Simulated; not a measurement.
# Straining SnSe

Method: DFT PBE, scalar-relativistic, plane waves, PAW. Settings: 420 eV cutoff, 8×8×6 k-mesh, Gaussian smearing of 0.02 eV, no spin polarisation.

Starting point, cell and atoms relaxed:

```yaml
crystal:
  lattice:
    - [3.03080, 3.03080, 0.00000]
    - [-3.03080, 3.03080, 0.00000]
    - [0.00000, 0.00000, 6.06160]
  atoms:
    - { symbol: Sn, position: [0.00000, 0.00000, 0.00000] }
    - { symbol: Sn, position: [0.50000, 0.50000, 0.50000] }
    - { symbol: Se, position: [0.50000, 0.50000, 0.00000] }
    - { symbol: Se, position: [0.00000, 0.00000, 0.50000] }
```

Deformation: shear that moves c along a by the strain times its height over the a-b plane, the cell held and the atoms relaxed, all within the symmetry that the strain leaves. Energies are extrapolated to zero smearing.

**Question.** Give the structure at +6.0 %.

**Answer.**
```yaml
crystal:
  lattice:
    - [3.03080, 3.03080, 0.00000]
    - [-3.03080, 3.03080, 0.00000]
    - [0.25717, 0.25717, 6.06160]
  atoms:
    - { symbol: Sn, position: [0.00000, 0.00000, 0.00000] }
    - { symbol: Sn, position: [0.50000, 0.50000, 0.50000] }
    - { symbol: Se, position: [0.50000, 0.50000, 0.00000] }
    - { symbol: Se, position: [0.00000, 0.00000, 0.50000] }
```
Space group C2/m (12), 5.8 meV/atom over the relaxed crystal.

This rock-salt form isn't the usual stable structure of the compound.

Cost: 7 of the runs behind this (inputs of 4 atoms) took 14 to 95 s of wall time each (median 29 s), on one thread of Arm Neoverse V2. Launch command: `dft run input.yaml --threads 1 --pin off --max-ram 2560MiB --backend cpu --events-out ev --progress --plain --runs-dir out`. The hosts were shared, and the program was a development build.
